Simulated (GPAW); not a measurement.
**Bi in GPAW: the effect of target pressure**

The system is Bi.

```
Bi
1.0
    -1.98143    1.98143    1.98143
     1.98143   -1.98143    1.98143
     1.98143    1.98143   -1.98143
Bi
1
Direct
  0.00000 0.00000 0.00000
```

This isn't the form of Bi at room conditions, which is rhombohedral.

Alike in all runs:

```yaml
Program: GPAW 26.7.0
Task: relaxation of cell and atoms
Functional: PBEsol
Potentials_or_basis: PAW data sets generated in the run's folder for this functional
Cutoff: 600 eV
Basis: pw
k_mesh: 9 × 9 × 9
Occupations: fermi-dirac, width 0.05 eV
Spin: no spin polarisation
```

Each run relaxes the cell or the atoms first.

```tsv
target pressure	target pressure	relaxed volume (Å³/atom)
0 GPa	-	29.95
2 GPa	2 GPa	28.97
5 GPa	5 GPa	27.85
10 GPa	10 GPa	26.39
20 GPa	20 GPa	?
30 GPa	30 GPa	22.92
```

Question: What does the run with target pressure 20 GPa give?

Answer: Relaxed volume 24.31 Å³/atom.

Worked out: In Murnaghan's law V^(-B') rises as a straight line in P. The other rows fit best with B' = 4.4, V0 = 29.93 Å³/atom and B0 = 59 GPa, which gives 24.33 Å³/atom at 20 GPa, against the run's 24.31.

Caveats: the real-space grid changes only in steps as the cell moves; the volume moved by over 15 % at a fixed basis, so the end points are rough (some runs).

Timing: 6 timed runs behind this (PBEsol cell relaxation) needed 27 to 47 s of wall time each (median 37 s), on one thread of Arm Neoverse V1. The hosts were shared with other jobs, which can slow a run.
